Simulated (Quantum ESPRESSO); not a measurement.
Al2O3:

```
Al O
1.0
     3.01748    0.00000    0.00000
    -1.50874    2.61322    0.00000
     0.00000    0.00000    7.57464
Al O
2 3
Direct
  0.00000 0.00000 0.72205
  0.00000 0.00000 0.27795
  0.00000 0.00000 0.50000
  0.66667 0.33333 0.80055
  0.33333 0.66667 0.19945
```

Measurements of this composition are mostly on another form, of space group No. 167.

| Item | Value |
| --- | --- |
| Program | Quantum ESPRESSO 7.5 |
| Task | single point |
| Functional | PBE |
| Potentials or basis | SSSP 1.3 efficiency PBE |
| Cutoff | 748 eV |
| Density cutoff | 5987 eV |
| k mesh | 10 × 10 × 4 |
| Occupations | fermi-dirac, width 0.05 eV |
| Spin | no spin polarisation |

On this cell: pressure 0.1 GPa; largest force 0.057 eV/Å; band gap on the k mesh 2.31 eV, direct.

The same run follows on a disturbed copy (atoms moved at random, drawn with an rms of 0.05 Å):

```xyz
5
Lattice="3.0175 0.0000 0.0000 -1.5087 2.6132 0.0000 0.0000 0.0000 7.5746" Properties=species:S:1:pos:R:3 pbc="T T T"
Al    0.0032   -0.0005    5.4316
Al    0.0112    0.0254    2.1471
O     0.0096   -0.0160    3.7974
O     1.5753    0.8681    6.0711
O    -0.0134    1.7431    1.4867
```

What changes?

The energy moves by +26.1 meV/atom; pressure 2.0 GPa; largest force 2.416 eV/Å; band gap on the k mesh 3.00 eV, direct.

Forces in eV/Å, atoms in the order of the input:
```
Al   0.744 -0.110  2.296
Al  -0.243 -0.241 -1.924
O    0.023 -0.033 -0.673
O   -0.789  0.121 -0.604
O    0.265  0.263  0.906
```

Stress tensor (GPa, compression positive):
```
-2.49 -1.58 -2.05
-1.58 -2.15 -0.29
-2.05 -0.29 10.76
```

A k mesh can miss the band edges.

Timing: of two timed runs behind this (PBE single point; inputs of 5 atoms), the shorter took 46 s of wall time and the longer 2.7 min, on one thread of Intel Xeon Platinum 8488C (Sapphire Rapids). Launch command: `OMP_NUM_THREADS=1 pw.x -in pw.in > pw.out`. The hosts were shared, so the times are rough.
